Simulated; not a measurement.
## CsCl: competing structures

Theory: DFT r2SCAN, scalar-relativistic, plane waves, PAW. All cells share a 500 eV cutoff and Γ-centred k meshes spaced at most 0.3 Å⁻¹ (0.19 for metals, 2π included).

Temperature and zero-point effects are left out. Only the structures computed here compete, so a lower one can exist. No dispersion correction is applied, so the spacing between layers, chains or molecules is poorly fixed, and with it the volume and density (CsCl R-3m). No run is spin-polarised.

```tsv
#	started from	space group	atoms	V (Å³/atom)	ΔE (meV/atom)	gap on mesh (eV)
1	database cell	Pm-3m (No. 221)	2	35.4	0	5.91
2	database cell	Fm-3m (No. 225)	2	43.1	4	5.48
3	sites of a reported ScCl cell, changed	R-3m (No. 166)	4	79.9	149	5.03
```

The first two are tied within the noise. The first: Space group Pm-3m (No. 221), cubic, a = 4.138 Å. Around Cs lie 8 Cl at 3.58 Å and 6 Cs at 4.14 Å; Cl has 8 Cs at 3.58 Å and 6 Cl at 4.14 Å. Its energy against the elements is -2.248 eV/atom. Energies over the elements count from the lowest elemental structures computed at the same level (Cl₂ as a molecule), with no empirical corrections.

```
Cs Cl
1.0
     4.13833    0.00000    0.00000
     0.00000    4.13833    0.00000
     0.00000    0.00000    4.13833
Cs Cl
1 1
Direct
  0.50000 0.50000 0.50000
  0.00000 0.00000 0.00000
```

The second: Space group Fm-3m (No. 225), cubic, a = 7.013 Å. Around Cs lie 6 Cl at 3.51 Å; Cl is coordinated by 6 Cs at 3.51 Å.

Cost: 9 of the runs behind this took 3.6 s to 2.2 min of wall time each (median 11 s), on one thread of various AMD EPYC and Arm Neoverse processors (where recorded). Launch command of the longest: `dft run input.yaml --threads 1 --pin off --max-ram 2560MiB --backend cpu --events-out ev --progress --plain --runs-dir out`. Some hosts were shared with other jobs. The program was a development build.
